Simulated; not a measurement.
MgSe (Fm-3m) on a mismatched substrate

```yaml
crystal:
  lattice:
    - [2.69603, 2.69603, 0.00000]
    - [-2.69603, 2.69603, 0.00000]
    - [0.00000, 2.69603, 2.69603]
  atoms:
    - { symbol: Mg, position: [0.00000, 0.00000, 0.00000] }
    - { symbol: Se, position: [0.50000, 0.50000, 0.00000] }
```

This cell was relaxed by PAW under LDA. A film on a (001) substrate is mimicked by stretching x and y by ε∥; the length along z and the atoms then relax by PAW (default files of the program, cutoff 420 eV, stress met within about 0.05 GPa). Stress and levels come from LDA, all-electron LAPW, scalar-relativistic; k mesh 8×8×8, fixed occupations, basis error target 0.5 meV/atom. Conduction levels are in eV over the valence top, at fixed fractional wave vectors.

| ε∥ (%) | ε⊥ (%) | σ∥ (GPa, tension positive) | X ⊥ z | X ∥ z | Γ | L (oblique) | 2nd valence level at Γ | 3rd |
| --- | --- | --- | --- | --- | --- | --- | --- | --- |
| -2.0 | 1.105 | -3.47 | 1.620 | 1.787 | 2.711 | 3.673 | -0.149 | -0.149 |
| -1.0 | ? | ? | ? | ? | ? | ? | ? | ? |
| -0.5 | 0.262 | -0.79 | 1.690 | 1.729 | 2.626 | 3.732 | -0.038 | -0.038 |
| 0.0 | 0.000 | 0.00 | 1.716 | 1.716 | 2.600 | 3.749 | 0.000 | 0.000 |
| 0.5 | -0.300 | 0.72 | 1.704 | 1.666 | 2.538 | 3.726 | 0.000 | -0.041 |
| 1.0 | -0.554 | 1.41 | 1.692 | 1.620 | 2.475 | 3.701 | 0.000 | -0.081 |
| 2.0 | -1.042 | 2.67 | 1.670 | 1.535 | 2.351 | 3.649 | 0.000 | -0.162 |

The last two columns are counted from the highest valence level at Γ.

Problem. How does the film contract along z, and how stiff is it in the plane?

Solution. Quadratic fits through the 6 rows shown have slopes dε⊥/dε∥ = -0.539 and dσ∥/dε∥ = 153.3 GPa at zero strain. Elasticity asks −2C12/C11 = -0.530 and C11 + C12 − 2C12²/C11 = 152.2 GPa, from PAW constants C11 = 135.3, C12 = 35.9 GPa. At the level of the σ∥ column the films keep up to 0.05 GPa along z against the unstrained cell, and the constants are scalar-relativistic PAW values, so part of the difference is the change of level.

Problem. Which shear deformation potential b does the valence splitting give?

Solution. Without spin-orbit coupling the single level moves against the pair by 3b(ε⊥ − ε∥): 0.0384 eV at ε⊥ − ε∥ = 0.00762 and -0.0413 eV at -0.00800, so b = 1.70 eV.

Problem. And the uniaxial potential of the lowest valleys?

Solution. The valley along z moves against those in the plane by Ξu(ε⊥ − ε∥): from 0.0383 to -0.0383 eV between the two smallest strains, so Ξu = 4.91 eV.

Problem. Fill the row at ε∥ = -1.0 %.

Solution. The fits give ε⊥ = 0.534 % and σ∥ = -1.64 GPa. Computed: ε⊥ (%) = 0.540, σ∥ (GPa, tension positive) = -1.63, X ⊥ z = 1.665, X ∥ z = 1.744, Γ = 2.652, L (oblique) = 3.713, 2nd valence level at Γ = -0.076, 3rd = -0.076. The levels have a kink at zero strain, where another valence state takes the top, so one parabola doesn't fit them.

Problem. How fast does the least gap among these points move on each side of zero strain?

Solution. dE_g/dε∥ is 51 meV per % on the compressed side and -100 on the stretched side, so the gap falls either way. The lowest conduction level lies at X ⊥ z under the strongest compression and at X ∥ z under the strongest tension.

Known limits: no spin-orbit coupling on heavy atoms; the frozen-core PAW files of the relaxations were fitted under PBE, their cores solved anew for this functional; semilocal gaps are low, and the spacing of valleys can be off by tenths of an eV; levels are read at fixed fractional k, so an edge that moves off these points is missed; with spin-orbit coupling the valence top splits by 2|b| and not 3|b| times the shear while that is small against the spin-orbit gap, so the gap's slopes differ from these.

Cost: 15 timed runs behind this (inputs of 2 atoms) took 4.9 to 12 s of wall time each (median 8.7 s), on one thread of Arm Neoverse V1. Among them: LDA relaxation (7 runs), 4.9 to 8.7 s each; LDA elastic-constant run, 12 s. Launch command: `dft run input.yaml --threads 1 --pin off --max-ram 3072MiB --backend cpu --events-out ev --progress --plain --runs-dir out`. Each time covers all that its run computed. The hosts were shared, and the program was a development build.
